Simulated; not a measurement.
# HgAs2O6 single point

input.yaml

```yaml
crystal:
  lattice:
    - [4.862509, 0.0, 0.0]
    - [-2.431254, 4.21106, 0.0]
    - [0.0, 0.0, 4.997952]
  atoms:
    - { symbol: Hg, position: [0.0, 0.0, 0.0] }
    - { symbol: As, position: [0.3333, 0.6667, 0.5] }
    - { symbol: As, position: [0.6667, 0.3333, 0.5] }
    - { symbol: O, position: [0.38, 0.0, 0.2955] }
    - { symbol: O, position: [0.0, 0.38, 0.2955] }
    - { symbol: O, position: [0.62, 0.62, 0.2955] }
    - { symbol: O, position: [0.0, 0.62, 0.7045] }
    - { symbol: O, position: [0.62, 0.0, 0.7045] }
    - { symbol: O, position: [0.38, 0.38, 0.7045] }
  symmetry: { tolerance: 0.0003 }
kpoints:
  mp_grid: { grid: [6, 6, 5], shift: [0, 0, 0] }
  band_path:
    path:
      - [0.0, 0.0, 0.0]
      - [0.5, 2.7e-07, 0.0]
      - [0.33333333, 0.3333336, 0.0]
      - [0.0, 0.0, 0.0]
      - [0.0, 0.0, 0.5]
      - [0.5, 2.7e-07, 0.5]
      - [0.33333333, 0.3333336, 0.5]
      - [0.0, 0.0, 0.5]
      - [0.5, 2.7e-07, 0.5]
      - [0.5, 2.7e-07, 0.0]
      - [0.33333333, 0.3333336, 0.5]
    npoints: 6
magnetization:
  spin_polarized: false
scf:
  occupations: { method: fermi_dirac, width: 0.0446 }
  lower_state_search: "off"
  max_iter: 200
hamiltonian:
  pseudopotentials: { kind: paw }
  xc: r2scan
basis:
  ecutwfc: 500
  fft_grid_basis: typed
output:
  forces: true
  stress: true
  eigenvalues: true
  bader: true
  populations: true
  elf: true
  write_potential: true
  volumetric_format: npy
  dos:
    e_range: [-12, 8]
    de: 0.05
    projected: { site_lists: { As: [As], Hg: [Hg], O: [O] } }
checkpoint:
  read: saved_state
```

The saved state is an earlier solution for the same cell, perhaps on another mesh. 

Parts of the output:

```
Warning: the atoms were moved onto the symmetric positions of the space group found under crystal.symmetry.tolerance 3.0e-4 (fractional; no operation is sought that the atoms, as they stand in a round, miss by more than twice it, and no atom is moved by as much as it), and the run uses the moved positions.
Pseudopotentials: kind: paw
Pseudopotential: Hg, paw, valence charge 20, recommended cutoff 500 eV (meta_gga), Hg.paw
Pseudopotential: As, paw, valence charge 15, recommended cutoff 500 eV (meta_gga), As.paw
Pseudopotential: O, paw, valence charge 6, recommended cutoff 500 eV (meta_gga), O.paw
Functional definition: r2SCAN
  exchange = r2scan_x(k0 = k0, k1 = k1, a1 = a1)
  correlation = r2scan_c
Crystal: 9 atoms, lattice volume = 102.340 Å³
Basis set: ecut = 500 eV, 2593 PW (Γ), exchange–correlation on 144×144×160 points (64 copies of the dense FFT grid, shifted against one another)
Bands: 52, of which v1, the nominal top of the filled ones, is band 43 counted from 1 (42 counted from 0)
Symmetry: 12 space group operations
Space group: P-31m (ITA 162), of the structure as read, at distance tolerance 1.4e-3 Å
k-points: 27 of 180
Initial density: read from a saved state, or passed on in memory by an earlier SCF of this step, an earlier step, the calling program or the single point that the run made first
Functional: x = r2scan, c = r2scan; τ floored in thin density (d = 2e-4 eV/Å³)
SCF iter   1: F=-26963.1090 eV  Δρ=1.18e-3  dr2=4.52e-4  dr2_τ=1.04e-3
SCF iter   2: F=-26963.1092 eV  Δρ=5.83e-4  dr2=9.12e-5  dr2_τ=1.37e-4
SCF iter   3: F=-26963.1093 eV  Δρ=1.63e-4  dr2=1.46e-5  dr2_τ=8.43e-6
SCF iter   4: F=-26963.1093 eV  Δρ=3.52e-5  dr2=9.57e-7  dr2_τ=3.00e-7
SCF iter   5: F=-26963.1093 eV  Δρ=1.28e-5  dr2=1.16e-7  dr2_τ=4.27e-8
SCF iter   6: F=-26963.1093 eV  Δρ=2.78e-6  dr2=6.85e-9  dr2_τ=6.32e-10
Free energy (F): -26963.1093 eV
Harris-Foulkes:  -26963.1093 eV  (|F-HF|=1.15e-9)
Internal energy: -26963.1093 eV  (E = F + TS)
E sigma→0 (E₀):  -26963.1093 eV
Fermi energy:    9.6615 eV
--- Per-component energies (eV) ---
  E_band       = -997.8347
  E_kinetic    = 1873.1432
  E_local      = -8546.4761  (includes V_loc(G=0)·N_el)
  E_nonlocal   = -958.8565
  E_hartree    = 3961.6892
  E_xc         = -791.4970
  E_vxc        = -1086.0355  (∫ρ·V_xc dr)
  E_paw        = -14646.6530  (= ΣΔE_a)
  E_vpaw       = -272.3937  (= ΣTr[D̂ρ^β])
  E_aug_tail   = 0.0060  (compensation charges beyond the density's cutoff)
  E_vtau       = 69.4005  (kinetic-family band-sum trace: ∫τ·v_τ [+ j·A + Jᵃ·Aᵃ] dr)
  E_ewald      = -7851.2096
  E_core_change = -3.2554  (= ΣΔE_core)
  E_smearing   =  0.0000  (= −TS)
--- Stress (GPa, compression-positive) ---
        1.5501       0.0000       0.0000
        0.0000       1.5501       0.0000
        0.0000       0.0000       1.9510
  P = ⅓ Tr σ = 1.6837 GPa (16.837 kbar)
--- Löwdin populations: 9 sites ---
  site symbol       q [e]
     0     Hg     18.5533
     1     As     13.0397
     2     As     13.0397
     3      O      6.7986
     4      O      6.7986
     5      O      6.7986
     6      O      6.7986
     7      O      6.7986
     8      O      6.7986
  spilling = 0.0067 (of n_electrons = 86.0000)
--- Bader charges: 9 sites ---
  site symbol  charge [e]  shift [e]
     0     Hg      1.2824     0.0027
     1     As      2.8839     0.0232
     2     As      2.8840     0.0232
     3      O     -1.1750     0.0073
     4      O     -1.1750     0.0073
     5      O     -1.1750     0.0073
     6      O     -1.1750     0.0073
     7      O     -1.1750     0.0073
     8      O     -1.1750     0.0073
```

Absolute energies hang on the potentials; compare differences alone.

Origin: a database entry at a rescaled volume.

Timing: the run behind this (9 atoms in its input) took 1.7 min of wall time on one thread (processor not recorded). The program was a development build.
